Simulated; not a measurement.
K5CuCO5 — field gradients at the nuclei

The cell is a Materials Project structure (computed, not necessarily an observed phase), atoms as given.

Space group Aem2 (No. 39); a = 8.8654, b = 10.9398, c = 10.6539 Å.

```csv
site,Wyckoff,site symmetry,x,y,z
K1,4c,.m.,0.7589,0.7500,0.7146
K2,8d,1,0.7486,0.0348,0.5042
K4,4c,.m.,0.7656,0.7500,0.3008
K9,4b,..2,0.5000,0.0000,0.2479
Cu,4a,..2,0.0000,0.0000,0.2509
C,4c,.m.,0.4859,0.2500,0.5209
O15,8d,1,0.7971,0.0137,0.2515
O19,4c,.m.,0.4411,0.7500,0.6272
O20,8d,1,0.4481,0.1466,0.4686
```

One atom of each set is listed; the run and its k-mesh use a cell of 24 atoms with edges of 8.87, 7.64, 7.64 Å.

Level of theory: DFT, r2SCAN, plane waves and PAW, scalar-relativistic, 500 eV cutoff, Γ-centred 3×3×3 k-points, Fermi–Dirac smearing 0.02 eV.

C_Q = eQV_zz/h, which is 24.18 MHz for Q = 1 b and V_zz = 10²¹ V/m²; η = (V_xx − V_yy)/V_zz. ν_Q = 3|C_Q|/[2I(2I − 1)].

41K: I = 3/2, Q = 73.40 mb; ⁶³Cu: I = 3/2, Q = -220.0 mb; ¹⁷O: I = 5/2, Q = -25.58 mb. Q values from Pyykkö, Mol. Phys. 116, 1328 (2018).

```tsv
site	atoms	first shell	C_Q (MHz)	η	ν_Q (MHz)
K1	2	3 O at 2.64–2.97 Å; also 2 O at 3.39 Å	-12.6	0.47	6.31
K2	4	5 O at 2.67–3.18 Å; also 2 K at 3.43–3.53 Å	-7.89	0.49	3.95
K4	2	5 O at 2.60–2.95 Å	-4.65	0.70	2.33
K9	2	8 O at 2.64–3.41 Å; also 8 K at 3.43–3.65 Å	-7.48	0.10	3.74
Cu	2	2 O at 1.81 Å, angle 180°	44.3	0.04	22.1
O15	4	1 Cu at 1.81 Å; also 5 K at 2.64–2.95 Å	-3.16	0.11	0.474
O19	2	1 C at 1.31 Å; also 6 K at 2.60–3.18 Å	7.90	0.88	1.18
O20	4	1 C at 1.31 Å; also 4 K at 2.67–2.96 Å	7.98	0.89	1.20
```

At Cu V_zz points along the line of its two bonds (within 1°). At O15 V_zz points along its bond to Cu (within 1°).

C has no stable isotope with a ground-state quadrupole moment in the table, so these sites are left out.

The largest force is 0.8 eV/Å, so the atoms aren't at the calculated equilibrium and relaxing them would move these values. Semilocal functionals underestimate gradients at Cu(I) with two or three neighbours, in Cu₂O by a fifth to nearly a half.

The run took 1.7 min of wall time (1.7 min of CPU time) and 1.9 GiB at its peak, on 1 thread of Intel Xeon 6975P-C (Granite Rapids) (x86_64; 16 cores open to the job, memory cap 2.5 GiB, no GPU), a shared host with a load of 0.4 a core.
